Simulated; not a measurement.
## Two states of BaFeO3

```
Fe O Ba
1.0
     4.08294    0.00000    0.00000
     0.00000    8.16588    0.00000
     0.00000    0.00000    4.08294
Fe O Ba
2 6 2
Direct
  0.50000 0.25000 0.50000
  0.50000 0.75000 0.50000
  0.50000 0.25000 0.00000
  0.50000 0.75000 0.00000
  0.00000 0.25000 0.50000
  0.00000 0.75000 0.50000
  0.50000 0.00000 0.50000
  0.50000 0.50000 0.50000
  0.00000 0.00000 0.00000
  0.00000 0.50000 0.00000
```

Method: PBE; PAW, plane waves to 420 eV, 6×3×6 Γ-centred mesh, fermi-dirac occupations (width 0.1 eV), atoms fixed.

State A: Fe1 up, Fe2 up (collinear spin). State B: Fe1 up, Fe2 down (collinear spin).

**Question.** Which state is lower, and how do they differ?

**Answer.** State A is lower by 5.6 meV an atom at zero smearing; in free energy at this smearing B lies +6.2 meV an atom from A. So small a gap isn't resolved on this mesh where a state is a metal.

```
state  free energy (meV/atom)  largest moment in a small sphere (μB)  net moment (μB/cell)  gap on mesh (eV)  pressure (GPa)  largest force (eV/Å)
    A                     0.0                                   3.08                  7.87             metal           -10.4                  0.00
    B                     6.2                                   3.03                  0.00             metal           -10.6                  0.00
```

Origin: a database entry at a rescaled volume. Caveats: semilocal functionals often miss the gap of such magnets; atoms or cell far from equilibrium.

Of two timed runs behind this (inputs of 10 atoms), the shorter took 56 s of wall time and the longer 70 s, on 2 threads (processor not recorded). The program was a development build.
